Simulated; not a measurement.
Input and command of a calculation (plane waves; scalar-relativistic PAW potentials unless the input names others):

```yaml
crystal:
  lattice:
    - [4.0704593047, -0.0214118346, 0.0140412441]
    - [0.0257500135, 4.8081914178, -0.041716145]
    - [0.4233481459, 0.964286804, 10.2727133108]
  atoms:
    - { symbol: Sb, position: [0.2585763781, 0.8141868559, 0.4228025212] }
    - { symbol: Sb, position: [0.7414236219, 0.1858131441, 0.5771974788] }
    - { symbol: S, position: [0.7652689182, 0.4319976219, 0.363025037] }
    - { symbol: S, position: [0.2347310818, 0.5680023781, 0.636974963] }
basis:
  ecutwfc: 420
kpoints:
  mp_grid: { grid: [12, 10, 6] }
hamiltonian:
  xc: pbe
scf:
  occupations: { method: tetrahedron }
output:
  forces: true
  eigenvalues: true
  stress: true
```

```bash
dft run input.yaml --threads 1 --pin off --max-ram 2560MiB --backend cpu --events-out ev --progress --plain --runs-dir out
```

Abridged log:
```
Warning: output.forces, output.stress, relax.cell or npt_langevin: where a Kohn–Sham band that disperses or a degenerate level is filled in part under the method tetrahedron, the forces or the stress that this run publishes need not agree with its energy (scf.occupations.method in the input reference, under Limitations); prefer a smearing scheme for the forces or the stress
Basis set: ecut = 420 eV, 3935 PW (Γ), exchange–correlation on 60×72×144 points (8 copies of the dense FFT grid, shifted against one another)
Bands: 26, of which v1, the nominal top of the filled ones, is band 21 counted from 1 (20 counted from 0)
Symmetry: 2 space group operations
k-points: 364 of 720
SCF iter   1: F=—  HF=-14773.308074 eV  |F-HF|=—  |Δ(HF+E_count)|=         —  Δρ=2.39e-3  dr2=2.41e-2  ethr=1.77e-3  ⟨swp⟩=8.3  Hψ=50073  notcnv=0
SCF iter   2: F=—  HF=-14773.304462 eV  |F-HF|=—  |Δ(HF+E_count)|=   3.61e-3  Δρ=1.47e-3  dr2=1.04e-2  ethr=5.73e-5  ⟨swp⟩=2.2  Hψ=15026  notcnv=0  defer=116
SCF iter   3: F=—  HF=-14773.303925 eV  |F-HF|=—  |Δ(HF+E_count)|=   5.37e-4  Δρ=6.01e-4  dr2=1.06e-3  ethr=2.47e-5  ⟨swp⟩=3.0  Hψ=16452  notcnv=0  defer=144
SCF iter   4: F=—  HF=-14773.303637 eV  |F-HF|=—  |Δ(HF+E_count)|=   2.88e-4  Δρ=2.00e-4  dr2=1.42e-4  ethr=2.52e-6  ⟨swp⟩=3.0  Hψ=20116  notcnv=0  defer=144
SCF iter   5: F=—  HF=-14773.303634 eV  |F-HF|=—  |Δ(HF+E_count)|=   3.83e-6  Δρ=7.47e-5  dr2=2.62e-5  ethr=3.37e-7  ⟨swp⟩=4.0  Hψ=20313  notcnv=0  defer=144
SCF iter   6: F=—  HF=-14773.303784 eV  |F-HF|=—  |Δ(HF+E_count)|=   1.50e-4  Δρ=2.66e-5  dr2=1.94e-6  ethr=6.25e-8  ⟨swp⟩=3.0  Hψ=14879  notcnv=0  defer=144
SCF iter   7: F=—  HF=-14773.303784 eV  |F-HF|=—  |Δ(HF+E_count)|=   6.98e-8  Δρ=1.02e-5  dr2=2.06e-7  ethr=4.61e-9  ⟨swp⟩=4.2  Hψ=20244  notcnv=0  defer=144
SCF iter   8: F=-14773.303784 eV  HF=-14773.303785 eV  |F-HF|=4.40e-8  |Δ(HF+E_count)|=   9.15e-7  Δρ=5.00e-6  dr2=6.73e-8  ethr=2.38e-10  ⟨swp⟩=6.1  Hψ=34297  notcnv=0
SCF iter   9: F=-14773.303784 eV  HF=-14773.303784 eV  |F-HF|=2.92e-9  |Δ(HF+E_count)|=   2.85e-7  Δρ=1.24e-6  dr2=3.93e-9  ethr=1.60e-10  ⟨swp⟩=2.7  Hψ=36165  notcnv=0
SCF iter  10: F=-14773.303784 eV  HF=-14773.303784 eV  |F-HF|=3.82e-11  |Δ(HF+E_count)|=   1.77e-8  Δρ=2.30e-7  dr2=9.62e-11  ethr=9.35e-12  ⟨swp⟩=1.8  Hψ=32048  notcnv=0
SCF 1 converged in 10 iterations: F = -14773.303784 eV  dr2 = 9.62e-11
SCF converged after 10 iterations
Stability not checked: this state was not tested for a lower state beside it, because cold or Methfessel-Paxton smearing, or corrected tetrahedra, fill the levels in a way that the test cannot read (fill_not_monotonic; see scf.lower_state_search)
an eigenvalue changed by more than its tolerance at an iteration that met the thresholds in force, so the SCF went on 2 times: the last check found none over its tolerance
Free energy (F): -14773.303784 eV
Harris-Foulkes:  -14773.303784 eV  (|F-HF|=3.82e-11)
Internal energy: -14773.303679 eV  (E = F + TS)
E sigma→0 (E₀):  -14773.303784 eV
Entropy (-TS):   -0.000105 eV (-0.026 meV/atom)
Fermi energy:    1.990387 eV
--- Forces (eV/Å), atoms counted from 1 ---
  atom   1  Sb     0.00048616    -0.01332404    -0.03521210
  atom   2  Sb    -0.00048616     0.01332404     0.03521210
  atom   3  S      0.00049877     0.01764060    -0.01528624
  atom   4  S     -0.00049877    -0.01764060     0.01528624
--- Stress (GPa, compression-positive) ---
        0.022052      -0.001660      -0.001694
       -0.001660      -0.024198      -0.023450
       -0.001694      -0.023450       0.077167
  P = ⅓ Tr σ = 0.0250 GPa (0.250 kbar)
```

Apart from outputs, empty bands and the relaxation, which only the reference makes, the input differs from a reference run on usual settings in scf.occupations.width: 0.1 → not typed; scf.occupations.method: "gaussian" → "tetrahedron". The reference, at the same geometry, ended its own course with pressure 0.01 GPa, largest force 0.009 eV/Å, no gap on the mesh. This run converged in 10 SCF iterations with an energy at zero smearing 1.48 meV/atom above the reference's, pressure 0.03 GPa, largest force 0.038 eV/Å, no gap on the mesh.

Time: 62 s on 1 thread of Intel(R) Xeon(R) 6975P-C (Granite Rapids), on a shared host, peak memory 1.5 GiB.